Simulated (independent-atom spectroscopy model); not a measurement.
## Ion backscattering of CaSi₃Ir

Material: CaSi₃Ir, density 6.06 g/cm³ (from a DFT-relaxed cell). Simulated ion backscattering from a thin film (Rutherford cross sections with L'Ecuyer screening, mean atomic weights, no energy loss or resonances); ideal resolution, and atoms about as light as the ion give no peak.

Input settings:

```yaml
task: "rbs"
elements: ["Ca", "Si", "Ir"]
counts: [1, 3, 1]
density: 6.06   # g/cm^3
ion: "H"
ion_energy: 0.3   # MeV
scattering_angle: 160   # deg
```

Conditions: 0.3 MeV ¹H ions, scattering angle 160°.

```
energy (keV)  assignment  relative intensity  kinematic factor  cross section (b/sr)
       261.0          Si                10.4            0.8701                  2.98
       272.1          Ca                 7.1            0.9071                  6.06
       294.0          Ir               100.0            0.9799                  85.9
```

Q: How do the shares of the listed intensity compare with the atomic fractions?

A: Ir: 85.1 % of the intensity, 20.0 % of the atoms; Si: 8.9 % of the intensity, 60.0 % of the atoms; Ca: 6.0 % of the intensity, 20.0 % of the atoms. The Rutherford cross section grows roughly as Z².
